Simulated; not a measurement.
The system is MoPt.

```xyz
2
Lattice="2.8215 0.0000 0.0000 -1.4107 2.4435 0.0000 0.0000 0.0000 4.5271" Properties=species:S:1:pos:R:3 pbc="T T T"
Pt    0.0000    1.6290    2.2635
Mo    1.4107    0.8145    0.0000
```

The cell comes from a database or a generator and needn't be the stable form of this composition.

```yaml
Program: an electronic-structure code
Task: relaxation of cell and atoms
Functional: BLYP
Dispersion: D3(BJ)
Potentials_or_basis: built-in PAW
Cutoff: "420 eV (not typed: the program's choice for these potentials)"
k_mesh: 11 × 11 × 6
Occupations: fermi-dirac, width 0.05 eV
Spin: no spin polarisation
```

At the start: volume 15.61 Å³/atom.

Task: How do energy, volume and symmetry change on relaxing?

Result: It ends after 5 steps and the volume is 15.12 Å³/atom (-3.1 %); space group P-6m2 (No. 187, to 0.05 Å).

Step by step:
| step | energy change (eV) | largest force (eV/Å) | volume (Å³) |
| --- | --- | --- | --- |
| 1 | 0.0000 | 0.0000 | 31.21 |
| 2 | -0.0257 | 0.0000 | 30.36 |
| 3 | -0.0262 | 0.0000 | 30.24 |
| 4 | -0.0262 | 0.0000 | 30.24 |
| 5 | -0.0259 | 0.0000 | 30.24 |

Final structure:
```yaml
crystal:
  lattice:
    - [2.78606, 0.00000, 0.00000]
    - [-1.39303, 2.41280, 0.00000]
    - [0.00000, 0.00000, 4.49880]
  atoms:
    - { symbol: Pt, position: [0.33333, 0.66667, 0.50000] }
    - { symbol: Mo, position: [0.66667, 0.33333, 0.00000] }
```

Caveat: the plane-wave basis is chosen anew once the cell has moved, so the energies of steps on either side of that aren't comparable; pairwise dispersion overbinds metals, which lowers pressure and volume; the PAW data sets come from PBE, with cores solved anew for the run's functional, which leaves a small shift of forces and pressure.

The BLYP+D3(BJ) cell relaxation behind this (2 atoms in its input) took 21 s of wall time on 2 threads of Intel Xeon at 2.5 GHz (Skylake/Cascade Lake), with a peak memory of 0.39 GiB. Command: `dft run input.yaml --threads 2 --pin off --max-ram 5632MiB --backend cpu --events-out ev --progress --plain --runs-dir out`. The host was shared, and the program was a development build.
